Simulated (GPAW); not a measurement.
**FeO (Wuestite): relaxation of cell and atoms with PBEsol**

The system is FeO (Wuestite).

```
Fe O
1.0
     0.00000    2.15540    2.15540
     2.15540    0.00000    2.15540
     2.15540    2.15540    0.00000
Fe O
1 1
Direct
  0.00000 0.00000 0.00000
  0.50000 0.50000 0.50000
```

* Program: GPAW 26.7.0
* Task: relaxation of cell and atoms
* Functional: PBEsol
* Potentials or basis: PAW data sets generated in the run's folder for this functional
* Cutoff: 800 eV
* Basis: pw
* k mesh: 9 × 9 × 9
* Occupations: fermi-dirac, width 0.05 eV
* Spin: collinear spin, ferromagnetic start
* Starting moments: [3.0, 0.0] μB
* Maxiter: 150
* Optimizer: BFGS
* Fmax: 0.02 eV/Å
* Max steps: 60
* Convergence: density=1e-05 forces=0.0001

| Item | Value |
| --- | --- |
| Relaxed volume | 9.65 Å³/atom |
| Relaxed cell | a = 3.011 Å, b = 3.011 Å, c = 3.011 Å, α = 60.00°, β = 60.00°, γ = 60.00° |
| Space group after relaxing (to 0.05 Å) | Fm-3m (No. 225) |
| Energy gained by relaxing | 6.6 meV/atom |
| Ionic steps | 3 |
| Pressure after relaxing | 0.2 GPa |
| Band gap on the k mesh | none (metal or under the smearing width) |
| Net moment | 4.00 μB per cell |
| Site moments | Fe +3.53; O +0.24 μB |

Step by step:
| step | energy change (eV) | largest force (eV/Å) | pressure (GPa) | volume (Å³) |
| --- | --- | --- | --- | --- |
| 1 | 0.0000 | 0.0000 | -7.01 | 20.03 |
| 2 | -0.0064 | 0.0000 | -5.28 | 19.84 |
| 3 | -0.0131 | 0.0000 | 0.25 | 19.30 |

Final structure:
```
Fe O
1.0
     0.00000    2.12895    2.12895
     2.12895    0.00000    2.12895
     2.12895    2.12895    0.00000
Fe O
1 1
Direct
  0.00000 0.00000 0.00000
  0.50000 0.50000 0.50000
```

Levels at points of the mesh, in eV from the Fermi level:
Spin up:
| k point | band 5 | band 6 | band 7 | band 8 | band 9 | band 10 | band 11 | band 12 | band 13 |
| --- | --- | --- | --- | --- | --- | --- | --- | --- | --- |
| (0.00, 0.00, 0.00) | -3.89 | -3.89 | -3.89 | -3.63 | -3.63 | 0.10 | 15.25 | 17.09 | 17.09 |
Spin down:
```tsv
k point	band 1	band 2	band 3	band 4	band 5	band 6	band 7	band 8	band 9	band 10
(0.00, 0.00, 0.00)	-20.51	-3.45	-3.45	-3.45	-0.77	-0.77	-0.77	0.14	0.14	0.93
```

Wall time 64 s on 1 thread of Arm Neoverse V1 (shared host), peak memory 0.22 GiB.

Caveat: each step starts from the last one's moments, so a moment once lost doesn't come back; the real-space grid changes only in steps as the cell moves; a cell with one magnetic atom can't hold antiferromagnetic order, which such compounds often take; semilocal functionals often make such compounds metallic where correlation or magnetic order opens a gap, which also shifts bond lengths. With open d or f shells a metallic result of PBEsol can be an artefact of self-interaction; +U or a hybrid may open a gap.
